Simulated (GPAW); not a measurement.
# Ti (P6/mmm) in GPAW: a series of runs

One crystal, Ti, is run at these levels: r2SCAN, PBE+D3; tasks: relaxation of cell and atoms.

Program: GPAW 26.7.0. These are calculated values, not measurements. Logs are shortened: lines on timing, memory, paths and dates and some standing lists are left out, and cuts for length are marked. The log counts tension as positive stress, the text compression.

## 1. The crystal as given

Symmetry: P6/mmm, No. 191, hexagonal system. Conventional cell: a = 4.567 Å, b = 4.567 Å, c = 2.826 Å, α = 90.00°, β = 90.00°, γ = 120.00°. Around Ti (site symmetry -6m2) lie 11 Ti at 2.64 to 2.99 Å. Around Ti (site symmetry 6/mmm) lie 14 Ti at 2.83 to 2.99 Å.

This isn't the form of Ti at room conditions, which is hcp.

## 2. Relaxation of cell and atoms, r2SCAN

Input file run.py:

```python
from ase.filters import FrechetCellFilter
from ase.io import write
from ase.optimize import BFGS
from ase.spacegroup import crystal
from gpaw import GPAW, PW

# Ti 2d
# Ti 1a
atoms = crystal(['Ti', 'Ti'],
                basis=[[0.6666666667, 0.3333333333, 0.5],
                       [0.0, 0.0, 0.0]],
                spacegroup=191, setting=1,  # P6/mmm
                cellpar=[4.56737483, 4.56737483, 2.82624427, 90.0, 90.0, 120.0],
                primitive_cell=True)

calc = GPAW(mode=PW(600),
            xc='MGGA_X_R2SCAN+MGGA_C_R2SCAN',
            kpts={'size': (5, 5, 7), 'gamma': True},
            occupations={'name': 'fermi-dirac', 'width': 0.05},
            nbands=34,
            convergence={'density': 1e-06, 'energy': 1e-06, 'eigenstates': 1e-10},
            maxiter=150,
            txt='gpaw.txt')
atoms.calc = calc
opt = BFGS(FrechetCellFilter(atoms), trajectory='relax.traj', logfile='-')
done = opt.run(fmax=0.05, steps=100)
calc.write('gs.gpw')
write('result.traj', atoms)
print('Converged:', done)
print('Cell:', atoms.cell.cellpar().round(4))
print('Volume:', round(atoms.get_volume(), 4))
print(atoms.get_scaled_positions().round(5))
```

Potentials or basis: GPAW PAW data sets (gpaw-data 1.2.1), pw.

On the command line:

```
$ OMP_NUM_THREADS=1 python run.py
```

gpaw.txt:

```text
__  _  _
 | _ |_)|_||  |
 |__||  | ||/\| - 26.7.0

Input parameters:
  mode=PW(ecut=600.0),
  convergence={'density': 1e-06, 'energy': 1e-06, 'eigenstates': 1e-10},
  kpts=MonkhorstPack(size=(5, 5, 7), gamma=True),
  maxiter=150,
  nbands=34,
  occupations=Occupations(name='fermi-dirac', width=0.05),
  xc=XC(name='MGGA_X_R2SCAN+MGGA_C_R2SCAN')

Diagonalizing LCAO Hamiltonian
Converting LCAO to pw mode

         Ti
             Ti

       Ti

Atoms  # Å, Bohr magnetons
|   | symbol |         x |        y |        z |    initial magnetic moments |
|---|--------|-----------|----------|----------|-----------------------------|
| 0 |     Ti |  2.283687 | 1.318488 | 1.413122 | ( 0.0000,  0.0000,  0.0000) |
| 1 |     Ti | -0.000000 | 2.636975 | 1.413122 | ( 0.0000,  0.0000,  0.0000) |
| 2 |     Ti |  0.000000 | 0.000000 | 0.000000 | ( 0.0000,  0.0000,  0.0000) |

Unit cell  # Å
| periodic |         x |        y |        z |  lengths |     angles |
|----------|-----------|----------|----------|----------|------------|
|      yes |  4.567375 | 0.000000 | 0.000000 | 4.567375 |  90.000000 |
|      yes | -2.283687 | 3.955463 | 0.000000 | 4.567375 |  90.000000 |
|      yes |  0.000000 | 0.000000 | 2.826244 | 2.826244 | 120.000000 |

Number of symmetries: 24
Symmetry operations  # r_c * U_cc + t_c -> r_c
|    | kind |            matrix            |
|----|------|------------------------------|
|  0 |  σ   |  1, 1, 0,  0,-1, 0,  0, 0, 1 |
|  1 |  C2  |  1, 1, 0,  0,-1, 0,  0, 0,-1 |
|  2 |  C6  |  1, 1, 0, -1, 0, 0,  0, 0, 1 |
|  3 |  S6  |  1, 1, 0, -1, 0, 0,  0, 0,-1 |
|  4 |  E   |  1, 0, 0,  0, 1, 0,  0, 0, 1 |
|  5 |  σ   |  1, 0, 0,  0, 1, 0,  0, 0,-1 |
|  6 |  σ   |  1, 0, 0, -1,-1, 0,  0, 0, 1 |
|  7 |  C2  |  1, 0, 0, -1,-1, 0,  0, 0,-1 |
|  8 |  σ   |  0, 1, 0,  1, 0, 0,  0, 0, 1 |
|  9 |  C2  |  0, 1, 0,  1, 0, 0,  0, 0,-1 |
| 10 |  C3  |  0, 1, 0, -1,-1, 0,  0, 0, 1 |
| 11 |  S3  |  0, 1, 0, -1,-1, 0,  0, 0,-1 |
| 12 |  C6  |  0,-1, 0,  1, 1, 0,  0, 0, 1 |
| 13 |  S6  |  0,-1, 0,  1, 1, 0,  0, 0,-1 |
| 14 |  σ   |  0,-1, 0, -1, 0, 0,  0, 0, 1 |
| 15 |  C2  |  0,-1, 0, -1, 0, 0,  0, 0,-1 |
| 16 |  σ   | -1, 0, 0,  1, 1, 0,  0, 0, 1 |
| 17 |  C2  | -1, 0, 0,  1, 1, 0,  0, 0,-1 |
| 18 |  C2  | -1, 0, 0,  0,-1, 0,  0, 0, 1 |
| 19 |  i   | -1, 0, 0,  0,-1, 0,  0, 0,-1 |
| 20 |  C3  | -1,-1, 0,  1, 0, 0,  0, 0, 1 |
| 21 |  S3  | -1,-1, 0,  1, 0, 0,  0, 0,-1 |
| 22 |  σ   | -1,-1, 0,  0, 1, 0,  0, 0, 1 |
| 23 |  C2  | -1,-1, 0,  0, 1, 0,  0, 0,-1 |

BZ-sampling:
  Number of BZ points: 175
  Number of IBZ points: 20

  Monkhorst-Pack size: [5, 5, 7]
  Monkhorst-Pack shift: [0, 0, 0]

K-points  # in reciprocal-cell coordinates
|     |                                coordinates |     weight |
|-----|--------------------------------------------|------------|
|   0 | (  0.00000000,   0.00000000,   0.00000000) | 0.00571429 |
|   1 | (  0.00000000,   0.00000000,   0.14285714) | 0.01142857 |
|   2 | (  0.00000000,   0.00000000,   0.28571429) | 0.01142857 |
|   3 | (  0.00000000,   0.00000000,   0.42857143) | 0.01142857 |
|   4 | (  0.20000000,   0.00000000,   0.00000000) | 0.03428571 |
|   5 | (  0.20000000,   0.00000000,   0.14285714) | 0.06857143 |
|   6 | (  0.20000000,   0.00000000,   0.28571429) | 0.06857143 |
|   7 | (  0.20000000,   0.00000000,   0.42857143) | 0.06857143 |
|   8 | (  0.40000000,  -0.20000000,   0.00000000) | 0.03428571 |
|   9 | (  0.40000000,  -0.20000000,   0.14285714) | 0.06857143 |
| ... |                                            |            |
|  19 | (  0.40000000,   0.40000000,   0.42857143) | 0.06857143 |

Plane wave coefficients: 1728
Cutoff: 600.0 eV

Spin-components: 1 (collinear spins)
Bands:           34
Projectors:      18
Spin-degeneracy: 2
Datatype:        complex128

Parallelization:
  kpt:    1
  domain: 1
  band:   1

Density:
  Valence electrons: 36.0
  Components: 1
  Grid points: [27 27 16]
  Charge: 0.0  # |e|

Potential:
  Grid points: [27 27 16]

species:
  Ti:
    name:    Titanium
    Z:       22.0
    valence: 12
    core:    10
    charge:  0.0  # [|e|]
    compensation charges:
      type: gauss
      rc: 0.38  # [Å]
      lmax: 2
    cutoffs:
      filter: 2.23  # [Å]
      core: 1.02  # [Å]
    projectors
    | kind |    occ | energy [eV] | rcut [Å] |
    |------|--------|-------------|----------|
    |   3s |  2.000 |     -62.623 |    1.270 |
    |   4s |  2.000 |      -4.466 |    1.270 |
    |   3p |  6.000 |     -38.862 |    1.058 |
    |   4p |  0.000 |      -1.466 |    1.058 |
    |   3d |  2.000 |      -4.258 |    1.058 |
    |    d |        |      22.953 |    1.058 |

    Using partial waves for Ti as LCAO basis

Reference energy: -69672.042845  # eV

eigensolver:
  PPCG
  Converge bands: occupied
  niter=2

density mixing:
  MSR1-Mixer
  Pratt-step length: 0.05
  Maximum mixing coefficient: 0.75
  Old densities: 10
  SVD Regularization: 0.005
  Good broyden scale: 1.0
  Trust region scale: 1.0
  Backstep threshold: 4.0
  History deletion threshold: 6.0
  Fourier metric: weight=20.0, sigma=0.015

occupation numbers:
  Fermi-Dirac:
    width: 0.0500  # eV

poisson solver:
  ecut: 4800.0  # eV

xc functional:
  name: MGGA_X_R2SCAN+MGGA_C_R2SCAN with 2 nearest neighbor stencil

convergence criteria:
- Maximum integral of absolute [dens]ity change: 1e-06 electrons / valence electron
- Maximum [total energy] change in last 3 cyles: 1e-06 eV / valence electron
- Maximum integral of absolute [eigenst]ate change: 1e-10 eV^2 / valence electron
maximum number of iterations: 150

SCF iterations
|iter     | |      energy | eigst |  dens |
|---------|-|-------------|-------|-------|
|iter:   1| |  -46.311285 | +0.07 |       |
|iter:   2| |  -34.825195 | -1.67 | -1.20 |
|iter:   3| |  -35.401424 | -0.80 | -1.22 |
|iter:   4| |  -34.179937 | -1.47 | -1.11 |
|iter:   5| |  -34.168403 | -2.41 | -1.47 |
|iter:   6| |  -34.186343 | -2.67 | -1.91 |
|iter:   7| |  -34.179690 | -3.17 | -2.13 |
|iter:   8| |  -34.181380 | -4.24 | -2.75 |
|iter:   9| |  -34.181521 | -5.26 | -3.24 |
|iter:  10| |  -34.181530 | -6.25 | -3.92 |
|iter:  11| |  -34.181528c| -7.61 | -4.40 |
|iter:  12| |  -34.181527c| -8.84 | -4.80 |
|iter:  13| |  -34.181527c| -9.86 | -5.60 |
|iter:  14| |  -34.181527c|-10.82c| -5.81 |
|iter:  15| |  -34.181527c|-10.99c| -6.68c|

Converged in 15 steps
Energy contributions relative to reference atoms: (reference = -69672.042845)

Energy contributions:
  Kinetic:          14.301975
  Coulomb:         -13.581826
  Zero:             -0.433643
  External:          0.000000
  Xc:              -34.457569
  Entropy:          -0.020929
  Spinorbit:         0.000000
  ----------------------------
  Free energy:     -34.191991
  Extrapolated:    -34.181527

dipole moment: (-7.294107, -12.633763, -9.027035)  # |e|*Ang

Fermi level: 8.626
Eigenvalues  # (at kpt = [0.000, 0.000, 0.000])
| band index |      eig [eV] | occ [0-2] |
|------------|---------------|-----------|
|          0 |       -50.607 |     2.000 |
|        ... |               |           |
|         10 |       -25.186 |     2.000 |
|         11 |       -25.186 |     2.000 |
|         12 |         2.135 |     2.000 |
|         13 |         6.646 |     2.000 |
|         14 |         7.881 |     2.000 |
|         15 |         7.881 |     2.000 |
[... 8 lines left out ...]
|         24 |        10.748 |     0.000 |
|         25 |        10.748 |     0.000 |
|        ... |               |           |
|         33 |        18.624 |     0.000 |

No gap
No difference between direct/indirect transitions

Stress tensor  # eV/Ang^3
|         x |         y |        z |
|-----------|-----------|----------|
|  0.000708 | -0.000000 | 0.000000 |
| -0.000000 |  0.000708 | 0.000000 |
|  0.000000 |  0.000000 | 0.001152 |

Forces  # eV/Ang
|        x |       y |       z |
|----------|---------|---------|
|  0.00000 | 0.00000 | 0.00000 |  # Ti   0
| -0.00000 | 0.00000 | 0.00000 |  # Ti   1
|  0.00000 | 0.00000 | 0.00000 |  # Ti   2

# Writing to gs.gpw (mode='')
```

stdout:

```text
Step          Energy          fmax
BFGS:    0      -34.191991        0.019598
Converged: True
Cell: [  4.5674   4.5674   2.8262  90.      90.     120.    ]
Volume: 51.0592
[[0.66667 0.33333 0.5    ]
 [0.33333 0.66667 0.5    ]
 [0.      0.      0.     ]]
```

Wall time 96 s (1 thread of Arm Neoverse V1, shared host); peak memory 0.25 GiB.

What came out:

| Item | Value |
| --- | --- |
| Free energy | -34.1920 eV |
| Pressure after relaxing | -0.1 GPa |
| Band gap on the k mesh | none (metal or under the smearing width) |

Final structure:
```
Ti
1.0
     4.56737    0.00000    0.00000
    -2.28369    3.95546    0.00000
     0.00000    0.00000    2.82624
Ti
3
Direct
  0.66667 0.33333 0.50000
  0.33333 0.66667 0.50000
  0.00000 0.00000 0.00000
```

Caveat: the relaxation stopped at its first step, so nothing moved; the real-space grid changes only in steps as the cell moves; the PAW data sets were made with another functional, which shifts forces and pressure a little.

## 3. Relaxation of cell and atoms, PBE+D3

run.py: that of step 2 with these lines changed.

```diff
@@ -1 +1,2 @@
+from ase.calculators.mixing import SumCalculator
 from ase.filters import FrechetCellFilter
@@ -4,2 +5,3 @@
 from ase.spacegroup import crystal
+from dftd3.ase import DFTD3
 from gpaw import GPAW, PW
@@ -16,3 +18,3 @@
 calc = GPAW(mode=PW(600),
-            xc='MGGA_X_R2SCAN+MGGA_C_R2SCAN',
+            xc='PBE',
             kpts={'size': (5, 5, 7), 'gamma': True},
@@ -20,8 +22,8 @@
             nbands=34,
-            convergence={'density': 1e-06, 'energy': 1e-06, 'eigenstates': 1e-10},
+            convergence={'density': 1e-05, 'energy': 1e-05},
             maxiter=150,
             txt='gpaw.txt')
-atoms.calc = calc
+atoms.calc = SumCalculator([calc, DFTD3(method='pbe', damping='d3zero')])
 opt = BFGS(FrechetCellFilter(atoms), trajectory='relax.traj', logfile='-')
-done = opt.run(fmax=0.05, steps=100)
+done = opt.run(fmax=0.01, steps=100)
 calc.write('gs.gpw')
```

Potentials or basis: GPAW PAW data sets (gpaw-data 1.2.1), pw.

On the command line:

```
$ OMP_NUM_THREADS=1 python run.py
```

Run time: 2.3 min. Hardware: 1 thread of Arm Neoverse V1, shared host; peak memory 0.27 GiB.

It converged, with:

| Item | Value |
| --- | --- |
| Free energy | -21.4124 eV |
| Relaxed volume | 16.29 Å³/atom |
| Relaxed cell | a = 4.491 Å, b = 4.491 Å, c = 2.798 Å, α = 90.00°, β = 90.00°, γ = 120.00° |
| Space group after relaxing (to 0.05 Å) | P6/mmm (No. 191) |
| Energy gained by relaxing | 7.7 meV/atom |
| Ionic steps | 7 |
| Pressure after relaxing | -0.1 GPa |
| Band gap on the k mesh | none (metal or under the smearing width) |
| Dispersion energy per atom | -0.481 eV |

The path:
```tsv
step	energy change (eV)	largest force (eV/Å)	pressure (GPa)	volume (Å³)
1	0.0000	0.0000	-4.86	51.06
2	-0.0085	0.0000	-4.10	50.68
3	-0.0220	0.0000	0.19	48.77
4	-0.0223	0.0000	0.03	48.84
5	-0.0226	0.0000	-0.06	48.87
6	-0.0230	0.0000	-0.12	48.89
7	-0.0231	0.0000	-0.06	48.87
```

Final structure:
```yaml
crystal:
  lattice:
    - [4.49062, 0.00000, 0.00000]
    - [-2.24531, 3.88899, 0.00000]
    - [0.00000, 0.00000, 2.79820]
  atoms:
    - { symbol: Ti, position: [0.66667, 0.33333, 0.50000] }
    - { symbol: Ti, position: [0.33333, 0.66667, 0.50000] }
    - { symbol: Ti, position: [0.00000, 0.00000, 0.00000] }
```

Levels at points of the mesh, in eV from the Fermi level:
| k point | band 16 | band 17 | band 18 | band 19 | band 20 | band 21 |
| --- | --- | --- | --- | --- | --- | --- |
| (0.00, 0.00, 0.00) | -0.70 | -0.60 | -0.60 | 0.06 | 0.78 | 1.38 |

Caveat: the real-space grid changes only in steps as the cell moves; pairwise dispersion overbinds metals, which lowers pressure and volume.
